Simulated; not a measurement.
# Does MoWSe4 in P-6m2 form from MoSe2 and WSe2?

Plane-wave DFT with scalar-relativistic PAW potentials, cutoff 500 eV, Γ-centred meshes chosen by cell and gap, Gaussian smearing with energies taken to zero width. Every cell was relaxed (cell and atoms) in a run of its own, within the symmetry of its start. Functional: r2SCAN.

The ternary relaxed to P-6m2, 6 atoms in the computed cell, a = 3.318 Å, c = 13.697 Å; sites (symmetry × multiplicity) Mo -6m2 × 1, W -6m2 × 1, Se 3m. × 2 + 3m. × 2.

Total energies hold large constants for each element; a whole number of eV per atom of each element is taken off below, which cancels in a balanced reaction.

| compound | lowest structure computed | structures tried | V (Å³/atom) | gap on mesh (eV) | E (eV per formula unit, common shift removed) |
| --- | --- | --- | --- | --- | --- |
| MoWSe4 | P-6m2 | 2 | 21.76 | 1.16 | -4.4905 |
| MoSe2 | P6_3/mmc | 2 | 21.71 | 1.21 | -2.0999 |
| WSe2 | P6_3/mmc | 3 | 21.75 | 1.34 | -2.3909 |

Q: Balance the reaction and work out its energy at 0 K.

A: The balance is MoSe2 + WSe2 → MoWSe4. ΔE = 0.000 eV per formula unit, 0.1 meV/atom, and the volume changes by 0.2 %. That is within the noise of separate runs, so the calculation can't tell. Against the elements it is bound by 0.68 eV/atom, many times the size of this reaction energy: the binaries together are bound more strongly still, and stability is decided by the small difference. A lower form of a binary that wasn't tried would raise the value, and a lower form of the ternary would lower it.

Spin-orbit coupling is left out, which matters for the bands of heavy elements. An odd mesh misses points on the zone edge, so a gap read on it can be too wide. Each cell of MoSe2, MoWSe4, WSe2 holds layers, and where no dispersion correction was added their binding is poorly described.

Timing: 6 timed runs behind this took 8.1 s to 4.5 min of wall time each (median 38 s), on 1 to 2 threads of Arm Neoverse V2 or Intel Xeon Platinum 8581C (Emerald Rapids), where recorded. Some hosts were shared with other jobs. The program was a development build.
